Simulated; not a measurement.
# CuAsSe2: further runs on the relaxed cell, part 2 of 3

The task, for CuAsSe2: repeat the electronic structure at other levels of theory.

DFT PBE, scalar-relativistic, plane waves, PAW. Steps at another level of theory say so in their titles or inputs.

**3. Seeking the band edges over the whole zone (r2SCAN)**

File input.yaml:

```yaml
crystal:
  lattice:
    - [2.1957741689, 1.2677308075, 5.8737839432]
    - [-2.1957741689, 1.2677308075, 5.8737839432]
    - [0.0, -2.535461615, 5.8737839432]
  atoms:
    - { symbol: Cu, position: [0.5071551947, 0.5071551947, 0.5071551947], spin: 1.0 }
    - { symbol: As, position: [0.0047345028, 0.0047345028, 0.0047345028] }
    - { symbol: Se, position: [0.8684025699, 0.8684025699, 0.8684025699] }
    - { symbol: Se, position: [0.3687077326, 0.3687077326, 0.3687077326] }
basis:
  ecutwfc: 500
kpoints:
  mp_grid: { grid: [9, 9, 9] }
  band_path: { path: [VBM, CBM], npoints: 2 }
hamiltonian:
  xc: r2scan
scf:
  occupations: { method: gaussian, width: 0.02 }
output:
  forces: false
  stress: false
  eigenvalues: true
  populations: true
magnetization:
  spin_polarized: true
checkpoint:
  read: start.run
  write: ck
  compress: false
  write_wavefunctions: false
  write_every: 100000
```

On the command line:

```
$ dft run input.yaml --threads 1 --pin off --max-ram 2560MiB --backend cpu --events-out ev --progress --plain --runs-dir out
```

The program printed, shortened:

```text
Warning: checkpoint.read: basis.fft_grid_basis: the saved state records [[1, -1, 0], [0, 1, 0], [0, -1, 1]]; without it this run's FFT boxes would lie on [[1, 0, -1], [0, 1, -1], [0, 0, 1]]; this run lays them on the saved basis, on which the saved density and orbitals are stored
Warning: RAYON_NUM_THREADS=1 ignored (pool sized by the plan → 1); use --threads N
[...]
Pseudopotentials: kind: paw
Pseudopotential: Cu, paw, valence charge 19, recommended cutoff 500 eV (meta_gga), Cu.paw
Pseudopotential: As, paw, valence charge 15, recommended cutoff 500 eV (meta_gga), As.paw
Pseudopotential: Se, paw, valence charge 16, recommended cutoff 500 eV (meta_gga), Se.paw
Functional definition: r2SCAN
[...]
WARN: the starting moments were not kept: the SCF closed with an absolute magnetisation of 1.8e-5 μB, where they sum to 1 μB in size (1 site). That is at most 0.1 of that sum. Measured as dr2_m measures the in/out step, that magnetisation stands 3.4e-11 eV from none, at or under the [...]
Magnetization: 0.0000 μB (33.0000 up, 33.0000 down)
Absolute magnetization: 0.0000 μB (∫|ρ↑−ρ↓|, with the PAW one-centre terms)
Spin contamination: 0.0000 ħ² per cell (⟨S²⟩ above its minimum at these occupations)
Per-site moments (μB) at R_I (Å): [(1.1107683501737976e-6, 1.0063479688264663), (-3.096969510671701e-6, 0.9909705940366317), (-3.6741106745558147e-7, 0.9909705940366317), (3.9199596954215435e-6, 1.0063479688264663)]
Free energy (F): -22452.148594 eV
[...]
E sigma→0 (E₀):  -22452.148594 eV
Fermi energy:    8.208642 eV
[...]
--- Band table (eV; the first three rows and the last of 170) ---
[...]
--- Löwdin populations: 4 sites ---
  site symbol       q [e]    m [muB]
     0     Cu     18.4218     0.0000
     1     As     14.7076    -0.0000
     2     Se     16.4475    -0.0000
     3     Se     16.1802     0.0000
  spilling = 0.003682 (of n_electrons = 66.000000)
```

Wall time 4.3 min (1 thread of an x86-64 CPU, shared host); peak memory 1 GiB.

start.run is the saved state of the run that this one goes on from.

**4. Levels beside the edges (r2SCAN)**

input.yaml: that of step 3 with these lines changed.

```diff
@@ -14,3 +14,2 @@
   mp_grid: { grid: [9, 9, 9] }
-  band_path: { path: [VBM, CBM], npoints: 2 }
 hamiltonian:
@@ -24,2 +23,35 @@
   populations: true
+  eigenstates:
+    kpoints:
+      - [0.165365, 0.5, -0.165365]
+      - [0.172354366, 0.493010634, -0.165365]
+      - [0.158375634, 0.506989366, -0.165365]
+      - [0.169400312, 0.504035312, -0.173435625]
+      - [0.161329688, 0.495964688, -0.157294375]
+      - [0.184061835, 0.518696835, -0.146668165]
+      - [0.146668165, 0.481303165, -0.184061835]
+      - [0.173160625, 0.497911169, -0.171071794]
+      - [0.157569375, 0.502088831, -0.159658206]
+      - [0.183527887, 0.508278431, -0.152144341]
+      - [0.147202113, 0.491721569, -0.178585659]
+      - [0.181439056, 0.516074056, -0.157851135]
+      - [0.149290944, 0.483925944, -0.172878865]
+      - [0.182524724, 0.509089099, -0.159229955]
+      - [0.148205276, 0.490910901, -0.171500045]
+      - [0.302083, -0.5, -0.302083]
+      - [0.309072366, -0.506989366, -0.302083]
+      - [0.295093634, -0.493010634, -0.302083]
+      - [0.306118312, -0.495964688, -0.310153625]
+      - [0.298047688, -0.504035312, -0.294012375]
+      - [0.320779835, -0.481303165, -0.283386165]
+      - [0.283386165, -0.518696835, -0.320779835]
+      - [0.309878625, -0.502088831, -0.307789794]
+      - [0.294287375, -0.497911169, -0.296376206]
+      - [0.320245887, -0.491721569, -0.288862341]
+      - [0.283920113, -0.508278431, -0.315303659]
+      - [0.318157056, -0.483925944, -0.294569135]
+      - [0.286008944, -0.516074056, -0.309596865]
+      - [0.319242724, -0.490910901, -0.295947955]
+      - [0.284923276, -0.509089099, -0.308218045]
+    e_range: [-1.880351, 1.880351]
 magnetization:
```

On the command line:

```
$ dft run input.yaml --threads 1 --pin off --max-ram 2560MiB --backend cpu --events-out ev --progress --plain --runs-dir out
```

The program printed, shortened:

```text
[...]
WARN: the starting moments were not kept: the SCF closed with an absolute magnetisation of 1.8e-5 μB, where they sum to 1 μB in size (1 site). That is at most 0.1 of that sum. Measured as dr2_m measures the in/out step, that magnetisation stands 3.4e-11 eV from none, at or under the [...]
this state was not tested for a lower state beside it, because the mixer in use, unlike msr1, does not test its closes by its own steps (another_mixer; see scf.mixing.algorithm and scf.lower_state_search)
NSCF: frozen V_eff on 30 k-points
[...]
Per-site moments (μB) at R_I (Å): [(1.1107683501737976e-6, 1.0063479688264663), (-3.096969510671701e-6, 0.9909705940366317), (-3.6741106745558147e-7, 0.9909705940366317), (3.9199596954215435e-6, 1.0063479688264663)]
Free energy (F): -22452.148594 eV
[...]
E sigma→0 (E₀):  -22452.148594 eV
Fermi energy:    8.208642 eV
[...]
--- Band table (eV; the first three rows and the last of 170) ---
[...]
--- Löwdin populations: 4 sites ---
  site symbol       q [e]    m [muB]
     0     Cu     18.4218     0.0000
     1     As     14.7076    -0.0000
     2     Se     16.4475    -0.0000
     3     Se     16.1802     0.0000
  spilling = 0.003682 (of n_electrons = 66.000000)
```

It took 92 s on 1 thread of an x86-64 CPU, shared host; peak memory 1 GiB.

The search puts the valence top at k = (0.165, 0.500, -0.165) and the conduction bottom at (0.302, -0.500, -0.302), 0.38 eV apart.

Effective masses from the curvature, by central differences over 0.02 1/Å, in electron masses along Cartesian directions (n/a: flat, of the wrong sign, or not an extremum):

```
 carrier   band     x     y     z  [110]  [101]  [011]  [111]
    hole  33 dn  0.11  0.13  4.43   0.14   0.24   0.24   0.22
    hole  33 up  0.11  0.13  4.43   0.14   0.24   0.24   0.22
electron  34 dn  0.24  0.48  0.63   0.73   0.30   0.64   0.64
electron  34 up  0.24  0.48  0.63   0.73   0.30   0.64   0.64
```

Spin-orbit coupling is left out. With atoms this heavy it splits and remixes the bands at the edges, so these masses, of holes above all, would change.

**5. The same geometry with PBEsol**

File input.yaml:

```yaml
crystal:
  lattice:
    - [2.1957741689, 1.2677308075, 5.8737839432]
    - [-2.1957741689, 1.2677308075, 5.8737839432]
    - [0.0, -2.535461615, 5.8737839432]
  atoms:
    - { symbol: Cu, position: [0.5071551947, 0.5071551947, 0.5071551947] }
    - { symbol: As, position: [0.0047345028, 0.0047345028, 0.0047345028] }
    - { symbol: Se, position: [0.8684025699, 0.8684025699, 0.8684025699] }
    - { symbol: Se, position: [0.3687077326, 0.3687077326, 0.3687077326] }
basis:
  ecutwfc: 420
kpoints:
  mp_grid: { grid: [9, 9, 9] }
  band_path:
    path:
      - [[0.0, 0.0, 0.0], [-0.5, -0.5, -0.5], [-0.5, -0.19772133, -0.80227867]]
      - [[-0.19772133, 0.19772133, -0.5], [0.0, 0.0, -0.5], [0.0, 0.0, 0.0], [0.0, 0.34886067, -0.34886067]]
      - [[-0.34886067, 0.0, -0.65113933], [-0.5, 0.0, -0.5], [0.0, 0.0, 0.0]]
    npoints: 14
hamiltonian:
  xc: pbesol
scf:
  occupations: { method: gaussian, width: 0.02 }
  n_extra_bands: 10
output:
  forces: true
  stress: true
  eigenvalues: true
  populations: true
  dos: { projected: true, de: 0.02, nscf_kmesh: { grid: [14, 14, 14] } }
  bader: true
  write_density: true
  write_potential: true
  elf: true
  volumetric_format: npy
```

On the command line:

```
$ dft run input.yaml --threads 1 --pin off --max-ram 2560MiB --backend cpu --events-out ev --progress --plain --runs-dir out
```

The program printed:

```text
Warning: RAYON_NUM_THREADS=1 ignored (pool sized by the plan → 1); use --threads N
basis.fft_grid_basis auto: the FFT boxes are laid along the combinations [[1, -1, 0], [0, 1, 0], [0, -1, 1]] of the cell's own vectors, 4.392, 6.398 and 4.392 Å long. The dense box has 30×45×30 points. Along the cell's own vectors, as sized, it would have 45×45×45, 2.25 times as many. Of the 6 symmetry operations that the crystal satisfies within crystal.symmetry.tolerance (time reversal apart; of a slab, those that keep its plane) the dense box along the cell's own vectors carries 6, and the one as laid loses 4 of those. basis.fft_grid_basis: typed keeps the cell's own vectors: state it where this run's energies or levels are differenced outside the engine with another run's, or held beside a run that keeps those vectors. Those combinations have planes normal to reciprocal vector 3, as the cell's own vectors have. Each planar average written beside output.write_density, output.write_potential has a row for each plane of the box: 30. The volumetric files lie along those combinations, not along the cell's own vectors: a cube or XSF file states them, and fields.json those of NumPy files.
scf.n_extra_bands = 10 over 33 filled bands (N_el = 66.0): the run solves 43 bands
Engine: dft, x86_64-unknown-linux-gnu
Pseudopotentials: kind: paw
Pseudopotential: Cu, paw, valence charge 19, recommended cutoff 420 eV (normal), Cu.paw
Pseudopotential: As, paw, valence charge 15, recommended cutoff 420 eV (normal), As.paw
Pseudopotential: Se, paw, valence charge 16, recommended cutoff 420 eV (normal), Se.paw
Functional definition: PBEsol
  exchange = pbesol_x
  correlation = pbesol_c
Crystal: 4 atoms, lattice volume = 98.103 Å³
Basis set: ecut = 420 eV, 1927 PW (Γ), FFT grids on a1−a2, a2, −a2+a3, exchange–correlation on 60×90×60 points (8 copies of the dense FFT grid, shifted against one another)
Bands: 43, of which v1, the nominal top of the filled ones, is band 33 counted from 1 (32 counted from 0)
Symmetry: 6 space group operations
Space group: R3m (ITA 160), of the structure as read, at distance tolerance 4.6e-5 Å
k-points: 85 of 729 (time reversal used)
Non-local potential: Cu, projectors of the file, l = 0: 3, l = 1: 2, l = 2: 3, l = 3: 1
Non-local potential: As, projectors of the file, l = 0: 2, l = 1: 2, l = 2: 3, l = 3: 1
Non-local potential: Se, projectors of the file, l = 0: 2, l = 1: 2, l = 2: 3, l = 3: 1
PAW form: soft (Blöchl's): semilocal exchange-correlation on the pseudo side does not see the compensation charge
PAW frozen core: Cu, regenerated for the run's functional, and the local potential with it (the file was generated under x = pbe(κ = 0.804, μ = 0.2195149727645171), c = pbe(β = 0.06672455060314922))
PAW frozen core: As, regenerated for the run's functional, and the local potential with it (the file was generated under x = pbe(κ = 0.804, μ = 0.2195149727645171), c = pbe(β = 0.06672455060314922))
PAW frozen core: Se, regenerated for the run's functional, and the local potential with it (the file was generated under x = pbe(κ = 0.804, μ = 0.2195149727645171), c = pbe(β = 0.06672455060314922))
PAW one-centre angular grid: Cu, 590 points (default); XC on 64 Gauss nodes
PAW one-centre angular grid: As, 590 points (default); XC on 64 Gauss nodes
PAW one-centre angular grid: Se, 590 points (default); XC on 64 Gauss nodes
Initial density: superposition of atomic densities (neutral atoms: chi_scale 0, normalization atom), corrected by the library's trained network
Initial wavefunctions: pseudopotential atomic-orbital guess
Functional: x = pbesol(κ = 0.804, μ = 0.12345679012345678), c = pbesol(β = 0.046)
SCF iter   1: F=—  HF=-22250.105490 eV  |F-HF|=—  |Δ(HF+E_count)|=         —  Δρ=7.93e-3  dr2=4.08e-2  ethr=1.77e-3  ⟨swp⟩=6.2  Hψ=14230  notcnv=0  defer=2
preconditioner: auto → Resta (q_TF=auto, 2.554 Å⁻¹)  ε∞=4.9  [insulator: Δε(μ)=0.330 eV  Ē_g=10.084 eV  σ=0.020 eV  W_gap=1.00  n_scr=28 (ndim 8)  ℏωp=19.8 eV  f_vac=0.136  D(μ)=0.00/eV (n_scr^D=0)  ε∞_Penn≈4.9]
SCF iter   2: F=—  HF=-22250.109360 eV  |F-HF|=—  |Δ(HF+E_count)|=   3.87e-3  Δρ=8.81e-3  dr2=5.56e-2  ethr=6.18e-5  ⟨swp⟩=2.0  Hψ=7523  notcnv=0  defer=467
SCF iter   3: F=—  HF=-22250.098581 eV  |F-HF|=—  |Δ(HF+E_count)|=   1.08e-2  Δρ=1.80e-3  dr2=2.82e-3  ethr=6.18e-5  ⟨swp⟩=2.0  Hψ=6291  notcnv=0  defer=467
SCF iter   4: F=—  HF=-22250.098309 eV  |F-HF|=—  |Δ(HF+E_count)|=   2.72e-4  Δρ=3.96e-4  dr2=3.16e-4  ethr=4.28e-6  ⟨swp⟩=2.0  Hψ=4364  notcnv=0  defer=467
SCF iter   5: F=—  HF=-22250.098343 eV  |F-HF|=—  |Δ(HF+E_count)|=   3.46e-5  Δρ=2.28e-4  dr2=5.16e-5  ethr=4.79e-7  ⟨swp⟩=2.0  Hψ=4253  notcnv=0  defer=467
SCF iter   6: F=—  HF=-22250.098359 eV  |F-HF|=—  |Δ(HF+E_count)|=   1.55e-5  Δρ=5.01e-5  dr2=3.32e-6  ethr=7.82e-8  ⟨swp⟩=2.0  Hψ=4130  notcnv=0  defer=467
SCF iter   7: F=—  HF=-22250.098361 eV  |F-HF|=—  |Δ(HF+E_count)|=   2.35e-6  Δρ=3.42e-5  dr2=1.20e-6  ethr=5.03e-9  ⟨swp⟩=2.0  Hψ=4799  notcnv=0  defer=467
SCF iter   8: F=—  HF=-22250.098361 eV  |F-HF|=—  |Δ(HF+E_count)|=   9.96e-9  Δρ=1.04e-5  dr2=1.35e-7  ethr=1.82e-9  ⟨swp⟩=2.0  Hψ=5228  notcnv=0  defer=467
SCF iter   9: F=-22250.098361 eV  HF=-22250.098361 eV  |F-HF|=1.72e-8  |Δ(HF+E_count)|=   4.30e-8  Δρ=6.61e-6  dr2=3.88e-8  ethr=1.52e-10  ⟨swp⟩=11.5  Hψ=25042  notcnv=0
SCF 1 converged in 9 iterations: F = -22250.098361 eV  dr2 = 3.88e-8
NSCF: frozen V_eff on 101 k-points
NSCF: frozen V_eff on 288 k-points
SCF converged after 9 iterations
Free energy (F): -22250.098361 eV
Harris-Foulkes:  -22250.098361 eV  (|F-HF|=1.72e-8)
Internal energy: -22250.098361 eV  (E = F + TS)
E sigma→0 (E₀):  -22250.098361 eV
Fermi energy:    8.145538 eV
--- Per-component energies (eV) ---
  E_band       = -1583.699206
  E_kinetic    = 635.736503
  E_local      = -12578.355479  (includes V_loc(G=0)·N_el)
  E_nonlocal   = -1449.778986
  E_hartree    = 5997.303713
  E_xc         = -370.431869
  E_vxc        = -385.456716  (∫ρ·V_xc dr)
  E_paw        = -7164.367121  (= ΣΔE_a)
  E_vpaw       = 199.565294  (= ΣTr[D̂ρ^β])
  E_aug_tail   = -0.000939  (compensation charges beyond the density's cutoff)
  E_ewald      = -7323.393714
  E_core_change = 3.189532  (= ΣΔE_core)
  E_smearing   = -0.000000  (= −TS)
  E_closure    = 0.000000  (closes the sum)
  Σ components = -22250.098361   (vs F -22250.098361, Δ=0.00e0)
--- Forces (eV/Å), atoms counted from 1 ---
  atom   1  Cu     0.00000000    -0.00000000    -0.08558414
  atom   2  As     0.00000000     0.00000000    -0.05394186
  atom   3  Se     0.00000000     0.00000000     0.04428642
  atom   4  Se     0.00000000    -0.00000000     0.09526479
  max |Σ_I F_I| component: 2.52e-5 eV/Å
--- Stress (GPa, compression-positive) ---
       -2.961918       0.000000       0.000000
        0.000000      -2.961918      -0.000000
        0.000000      -0.000000      -2.991312
  P = ⅓ Tr σ = -2.9717 GPa (-29.717 kbar)
--- Band table (eV; the first three rows and the last of 85) ---
  k-point 0: bands = ["-103.4711", "-61.0850", "-60.9934", "-60.9934", "-40.5785", "-40.5785", "-40.4664", "-40.4664", "-40.4335", "-40.2246", "-40.1797", "-40.1797", "-40.0639", "-40.0639", "-28.8263", "-28.8263", "-28.7799", "-28.7799", "-28.7757", "-7.3180", "-5.2276", "-1.2983", "3.1163", "3.5452", "3.5452", "4.6768", "4.6768", "4.9404", "5.9414", "5.9414", "7.3054", "7.6161", "7.6161", "8.4548", "8.4548", "8.9420", "10.8680", "12.8388", "12.8388", "13.8906", "15.1000", "17.3236", "17.3236"]
  k-point 1: bands = ["-103.4711", "-61.0850", "-60.9934", "-60.9934", "-40.5785", "-40.5785", "-40.4664", "-40.4664", "-40.4334", "-40.2246", "-40.1797", "-40.1797", "-40.0639", "-40.0639", "-28.8263", "-28.8263", "-28.7800", "-28.7800", "-28.7757", "-7.2358", "-5.2279", "-1.4799", "2.6669", "3.4331", "4.0376", "4.6786", "4.7383", "4.8932", "5.9567", "5.9634", "7.0946", "7.2270", "7.4598", "8.5531", "8.7504", "9.5707", "10.7762", "12.7525", "13.1208", "14.3671", "15.2762", "16.7178", "17.2254"]
  k-point 2: bands = ["-103.4711", "-61.0850", "-60.9934", "-60.9934", "-40.5785", "-40.5784", "-40.4664", "-40.4664", "-40.4334", "-40.2246", "-40.1797", "-40.1797", "-40.0639", "-40.0639", "-28.8264", "-28.8261", "-28.7800", "-28.7800", "-28.7756", "-6.9987", "-5.2496", "-1.9450", "2.4272", "3.1784", "3.9496", "4.6534", "4.7072", "5.3021", "5.9987", "6.0182", "6.6157", "6.9259", "7.1196", "8.8426", "9.4958", "10.4553", "10.7015", "12.8831", "13.8355", "14.8844", "15.5248", "16.1540", "17.0676"]
  k-point 84: bands = ["-103.4711", "-61.0850", "-60.9934", "-60.9934", "-40.5785", "-40.5785", "-40.4664", "-40.4664", "-40.4334", "-40.2246", "-40.1797", "-40.1797", "-40.0639", "-40.0639", "-28.8263", "-28.8263", "-28.7800", "-28.7800", "-28.7757", "-7.0655", "-5.5971", "-1.2374", "3.2167", "3.4233", "4.0501", "4.5643", "4.6846", "4.7759", "5.9924", "6.0051", "6.4200", "7.0864", "7.2226", "8.7413", "9.0875", "9.9291", "10.7478", "13.2822", "13.8220", "14.1180", "14.6906", "15.0389", "15.8871"]
--- Löwdin populations: 4 sites ---
  site symbol       q [e]
     0     Cu     18.4547
     1     As     14.7328
     2     Se     16.4027
     3     Se     16.1539
  spilling = 0.003878 (of n_electrons = 66.000000)
--- Bader charges: 4 sites ---
  site symbol  charge [e]  shift [e]
     0     Cu      0.3604     0.0027
     1     As      0.4611     0.0024
     2     Se     -0.4761     0.0033
     3     Se     -0.3454     0.0017
  estimated error of the sums over rays = 4.3e-4 e
```

Run time: 2.7 min. Hardware: 1 thread of an x86-64 CPU, shared host; peak memory 0.95 GiB.

Per atom:

| atom | Löwdin electrons | Bader charge (e) | Bader volume (Å³) |
| --- | --- | --- | --- |
| Cu1 | 18.45 | +0.36 | 17.9 |
| As2 | 14.73 | +0.46 | 22.5 |
| Se3 | 16.40 | -0.48 | 29.9 |
| Se4 | 16.15 | -0.35 | 27.7 |

The Löwdin counts miss 0.26 of the 66 electrons, which the atomic orbitals do not span, so they are no charges.

bands.tsv at the labelled points (eV, zero at the valence-band top; the bands nearest the gap):

```tsv
point	band 30	band 31	band 32	band 33	band 34	band 35	band 36	band 37
Γ	-2.04	-0.67	-0.36	-0.36	0.48	0.48	0.97	2.89
T	-1.98	-1.58	-0.76	-0.76	0.96	0.96	1.54	2.87
H2	-1.86	-1.71	-1.11	-0.16	0.61	1.84	3.16	4.13
H0	-1.86	-1.71	-1.11	-0.16	0.61	1.84	3.16	4.13
L	-1.94	-1.88	-1.45	-1.19	2.02	2.83	3.23	3.61
Γ	-2.04	-0.67	-0.36	-0.36	0.48	0.48	0.97	2.89
S0	-1.84	-1.70	-1.17	-0.06	0.68	1.86	3.21	4.21
S2	-1.84	-1.70	-1.17	-0.06	0.68	1.86	3.21	4.21
F	-1.93	-1.78	-1.14	-0.71	0.83	2.40	2.65	3.34
Γ	-2.04	-0.67	-0.36	-0.36	0.48	0.48	0.97	2.89
```

Highest filled and lowest empty level along the path:

```
distance (1/Å)  highest filled (eV)  lowest empty (eV)
          0.00                -0.36               0.48
          0.15                -0.46               0.59
          0.31                -0.63               0.80
          0.46                -0.74               0.94
          0.66                -0.74               0.87
          0.91                -0.83               0.47
          1.15                -0.84               0.30
          1.40                -0.16               0.61
          1.52                -0.01               0.80
          1.68                -0.61               1.38
          1.84                -1.10               1.92
          2.03                -1.18               2.00
          2.27                -1.11               1.41
          2.51                -0.71               0.72
          2.75                -0.38               0.49
          3.02                -0.47               0.62
          3.31                -0.81               0.89
          3.60                -0.56               1.12
          3.81                -0.06               0.68
          3.93                -0.69               0.86
          4.06                -0.83               0.91
          4.18                -0.73               0.84
          4.37                -0.77               0.98
          4.63                -0.81               1.19
          4.88                -0.47               0.64
          5.14                -0.36               0.48
```

States per cell in windows of 1 eV, from dos.tsv and pdos.tsv (zero at the valence-band top):

```
from  to  total  Cu 4s  Cu 3d  As 4p  Se 4p
  -8  -7   0.00   0.00   0.00   0.00   0.00
  -7  -6   0.16   0.00   0.00   0.07   0.09
  -6  -5   2.84   0.14   0.07   0.91   1.66
  -5  -4   2.76   0.20   0.16   0.62   1.72
  -4  -3   4.31   0.10   1.41   0.21   2.49
  -3  -2   2.78   0.00   1.86   0.21   0.52
  -2  -1   6.81   0.04   5.31   0.32   0.92
  -1   0   2.34   0.01   0.97   0.20   1.00
   0   1   1.30   0.01   0.06   0.60   0.45
   1   2   1.84   0.09   0.04   0.78   0.66
   2   3   2.62   0.26   0.03   1.04   0.90
   3   4   1.95   0.53   0.01   0.37   0.56
   4   5   0.74   0.13   0.00   0.02   0.08
   5   6   2.45   0.09   0.01   0.06   0.12
```

A further 44 or so states lie below the table's range.

Axes a, b and c in the maps are those of this run's conventional cell (a, b, c = 4.392, 4.392, 17.621 Å).

Density in a lattice plane of the grid's cell (edges 4.39 and 17.62 Å, at 0.000 of the third edge), which holds Cu and As and Se.

Ten even steps from '0' (0.01 e/Å³) to '9' (60.06 e/Å³):
```
000000
000000
300000
000000
000000
000000
000000
000000
000000
900000
000000
000000
300000
000000
000000
000000
000000
000000
000000
500000
```
Columns run along the first of these edges and rows up along the second, over one cell in 6 and 20 even steps from the bottom left corner. Atoms in the plane (fractional): Cu at (0.00, 0.51), As at (0.00, 0.00), Se at (0.00, 0.87), Se at (0.00, 0.37).

ELF in the same plane.

Values, 12 rows by 6 columns:
```
0.71 0.62 0.22 0.05 0.22 0.62
0.67 0.79 0.29 0.15 0.29 0.79
0.02 0.03 0.15 0.26 0.15 0.03
0.02 0.08 0.34 0.51 0.34 0.08
0.16 0.13 0.22 0.29 0.22 0.13
0.91 0.21 0.28 0.56 0.28 0.21
0.83 0.71 0.16 0.05 0.16 0.71
0.76 0.77 0.35 0.45 0.35 0.77
0.02 0.03 0.22 0.41 0.22 0.03
0.01 0.07 0.27 0.33 0.27 0.07
0.55 0.23 0.15 0.33 0.15 0.23
0.43 0.59 0.35 0.49 0.35 0.59
```
Columns run along the first of these edges and rows up along the second, over one cell in 6 and 12 even steps from the bottom left corner. Atoms in the plane (fractional): Cu at (0.00, 0.51), As at (0.00, 0.00), Se at (0.00, 0.87), Se at (0.00, 0.37).

Both are smooth fields of the valence electrons: close to the nuclei they are not physical.

Outside the cores ELF peaks at 0.84 on the Se–Cu line, 0.8 Å from Se; 0.84 beside Se, off the lines to its neighbours, 0.8 Å from Se; 0.76 beside As, off the lines to its neighbours, 0.9 Å from As.

(Part 2 of 3 ends here.)
